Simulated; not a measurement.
# TaN: a faulty run and its cure

Intended: TaN, PBE, plane waves and PAW. The input:

```yaml
crystal:
  lattice:
    - [3.0500010905, 0.0, 0.0]
    - [-1.5250005453, 2.641378426, 0.0]
    - [0.0, 0.0, 4.94]
  atoms:
    - { symbol: Ta, position: [0.3333333333, 0.6666666667, 0.0] }
    - { symbol: Ta, position: [0.6666666667, 0.3333333333, 0.5] }
    - { symbol: "N", position: [0.3333333333, 0.6666666667, 0.385] }
    - { symbol: "N", position: [0.6666666667, 0.3333333333, 0.885] }
basis:
  ecutwfc: 420
kpoints:
  mp_grid: { grid: [15, 15, 8] }
hamiltonian:
  xc: pbe
scf:
  occupations: { method: gaussian, width: 0.1 }
  max_iter: 1
output:
  forces: true
  stress: true
  eigenvalues: true
```

From the log (HF is the Harris–Foulkes energy, dr2 the density residual in eV):

```text
Pseudopotential: Ta, paw, valence charge 13, recommended cutoff 420 eV (normal)
Pseudopotential: N, paw, valence charge 5, recommended cutoff 420 eV (normal)
Crystal: 4 atoms, lattice volume = 39.798 Å³
Basis set: ecut = 420 eV, 785 PW (Γ), exchange–correlation on 48×48×72 points (8 copies of the dense FFT grid, shifted against one another)
Bands: 22, of which v1, the nominal top of the filled ones, is band 18 counted from 1 (17 counted from 0)
Symmetry: 12 space group operations
Space group: P63mc (ITA 186), of the structure as read, at distance tolerance 3.4e-5 Å
k-points: 135 of 1800 (time reversal used)
Initial density: superposition of atomic densities, corrected by the library's trained network
SCF iter   1: HF=-20630.049087 eV  Δρ=2.44e-2  dr2=2.25e-1
Error: did not converge after 1 iterations: dr2 = 2.25e-1 (threshold 1.00e-7), under the density mixer `msr1`, which `scf.mixing.algorithm: auto` chose by the deck's other keys (type `scf.mixing.algorithm: msr1` to keep it); raise `scf.max_iter`, which need not help a stalled SCF …
```

Problem. Name the fault and the cure.

Solution. The fault is too few SCF iterations allowed. The limit came before the density residual met its threshold. The cure is a higher or no limit.

Fix:

```diff
 scf:
-  max_iter: 1
```

The mended run converges, with a pressure of 137.13 GPa, a largest force of 2.356 eV/Å, no gap.

This wurtzite form isn't the usual stable structure of the compound.

Timing: of two timed runs behind this (inputs of 4 atoms; 1 unconverged or failed), the shorter lasted 4.8 s of wall time and the longer 12 s, on 2 threads (processor not recorded). The program was a development build.
